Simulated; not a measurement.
**Equation of state of ScAs**

```
Sc As
1.0
     0.00000    2.74350    2.74350
     2.74350    0.00000    2.74350
     2.74350    2.74350    0.00000
Sc As
1 1
Direct
  0.00000 0.00000 0.00000
  0.50000 0.50000 0.50000
```

The cell is COD entry 9008711, as deposited and not checked against the literature; nothing was relaxed. It differs from other determinations.

Methods: DFT, PBE, all-electron LAPW, scalar-relativistic; DFT, PBE, PAW with the program's default frozen-core files, scalar-relativistic.

For LAPW: a Γ-centred 10×10×10 k mesh, Fermi–Dirac smearing of 0.03 eV, basis error target 0.5 meV/atom, no spin polarisation. PAW takes a cutoff of 420 eV at this cell. The runs share mesh, smearing and spin set-up. Plane-wave (PAW) pressures include the program's estimate of the Pulay term.

The cell above is scaled evenly, with fractional coordinates and shape held.

```json
{"V/V(cell)": "0.9405", "V (Å³/atom)": "19.421", "P, LAPW (GPa)": "?", "P, PAW (GPa)": "?", "free energy over the lowest listed, PAW (meV/atom)": "?"}
{"V/V(cell)": "0.9700", "V (Å³/atom)": "20.030", "P, LAPW (GPa)": "2.57", "P, PAW (GPa)": "2.57", "free energy over the lowest listed, PAW (meV/atom)": "4.5"}
{"V/V(cell)": "1.0000", "V (Å³/atom)": "20.650", "P, LAPW (GPa)": "-0.16", "P, PAW (GPa)": "-0.16", "free energy over the lowest listed, PAW (meV/atom)": "0.0"}
{"V/V(cell)": "1.0300", "V (Å³/atom)": "21.269", "P, LAPW (GPa)": "-2.52", "P, PAW (GPa)": "-2.52", "free energy over the lowest listed, PAW (meV/atom)": "5.3"}
{"V/V(cell)": "1.0600", "V (Å³/atom)": "21.889", "P, LAPW (GPa)": "-4.54", "P, PAW (GPa)": "-4.55", "free energy over the lowest listed, PAW (meV/atom)": "19.0"}
```

(1) Fill in the row V/V(cell) = 0.9405.

(2) What do Birch–Murnaghan fits to the pressures give?

## Answers

(1) P, LAPW (GPa) = 5.68, P, PAW (GPa) = 5.68, free energy over the lowest listed, PAW (meV/atom) = 20.0.

(2) LAPW: V0 = 20.61 Å³/atom, B0 = 85 GPa, B0′ = 3.9; PAW: V0 = 20.61 Å³/atom, B0 = 85 GPa, B0′ = 3.9.

Cost: 10 timed runs behind this (inputs of 2 atoms) needed 3.4 to 23 s of wall time each (median 9.9 s), on one thread (processor not recorded). Launch command: `dft run input.yaml --threads 1 --pin off --max-ram 2048MiB --backend cpu --events-out ev --progress --plain --runs-dir out`. The program was a development build.
